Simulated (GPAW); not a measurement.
SnS2 (Berndtite-2T):

```
CELL_PARAMETERS angstrom
3.63900 0.00000 0.00000
-1.81950 3.15147 0.00000
0.00000 0.00000 5.86800
ATOMIC_POSITIONS crystal
Sn 0.00000 0.00000 0.00000
S 0.66667 0.33333 0.75000
S 0.33333 0.66667 0.25000
```

```yaml
Program: GPAW 26.7.0
Task: relaxation of cell and atoms
Functional: PBE
Dispersion: D4
Potentials_or_basis: GPAW PAW data sets (gpaw-data 1.2.1)
Cutoff: 600 eV
Basis: pw
k_mesh: 8 × 8 × 5
Occupations: fermi-dirac, width 0.05 eV
Spin: no spin polarisation
```

At the start: pressure 1.5 GPa; volume 22.43 Å³/atom.

Q: Where does the relaxation end?

A: Over 13 steps the energy falls by 2.6 meV/atom and the volume is 22.45 Å³/atom (+0.1 %); space group P-3m1 (No. 164, to 0.05 Å).

The path:
```csv
step,energy change (eV),largest force (eV/Å),pressure (GPa),volume (Å³)
1,0.0000,0.2259,1.47,67.30
2,-0.0029,0.1605,1.06,67.49
3,-0.0064,0.0041,0.03,68.02
4,-0.0065,0.0084,-0.01,68.05
5,-0.0070,0.0106,-0.22,68.17
6,-0.0072,0.0055,-0.21,68.17
7,-0.0071,0.0240,-0.15,68.11
8,-0.0072,0.0343,-0.09,68.05
9,-0.0073,0.0475,0.01,67.89
10,-0.0074,0.0515,0.11,67.64
11,-0.0076,0.0360,0.14,67.38
12,-0.0077,0.0121,0.07,67.30
13,-0.0077,0.0009,0.01,67.34
```

Final structure:
```
Sn S
1.0
     3.66413   -0.00001    0.00001
    -1.83208    3.17322   -0.00001
     0.00001   -0.00001    5.79125
Sn S
1 2
Direct
  0.00000 0.00000 0.00000
  0.66667 0.33333 0.74507
  0.33333 0.66667 0.25493
```

Caveat: the real-space grid changes only in steps as the cell moves.

Time and hardware: the PBE+D4 cell relaxation behind this (3 atoms in its input) took 15 min on one thread of Arm Neoverse V1. The host was shared with other jobs, which can slow a run.
